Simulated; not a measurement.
Input of a run:

input.yaml

```yaml
crystal:
  lattice:
    - [3.561952, 0.009631, -0.02618]
    - [-1.772635, 3.195859, 0.031174]
    - [-0.043558, 0.034743, 6.094219]
  atoms:
    - { symbol: Hf, position: [0.0, 0.0, 0.0] }
    - { symbol: S, position: [0.3333333333, 0.6666666667, 0.23604795] }
    - { symbol: S, position: [0.6666666667, 0.3333333333, 0.76395205] }
kpoints:
  mp_grid: { grid: [6, 6, 4] }
scf:
  occupations: { method: fermi_dirac, width: 0.15 }
hamiltonian:
  xc: { exchange: slater, correlation: none }
  pseudopotentials:
    kind: all_electron
    lapw: { basis_error: 0.001 }
    nuclear_model: point
output:
  forces: true
  stress: true
relax:
  f_tol: 0.005
  max_steps: 60
```

Potentials or basis: all-electron LAPW, point nuclei.

Run with:

```console
$ dft run input.yaml --threads 2 --pin off --max-ram 6144MiB --backend cpu --events-out ev --progress --plain --runs-dir out
```

Problem. Estimate the energy gained by relaxing.

Solution. 6.3 meV/atom.

The path:
```csv
step,energy change (eV),largest force (eV/Å)
1,0.0000,0.4336
2,-0.0133,0.2498
3,-0.0189,0.0078
4,-0.0189,0.0078
5,-0.0189,0.0003
```

Spin-orbit coupling is left out, which matters for the levels of Hf.

Time and hardware: the run behind this (3 atoms in its input) took 61 s (wall time) on 2 threads of Arm Neoverse V2, with a peak memory of 0.61 GiB. The host was shared with other jobs. The program was a development build.
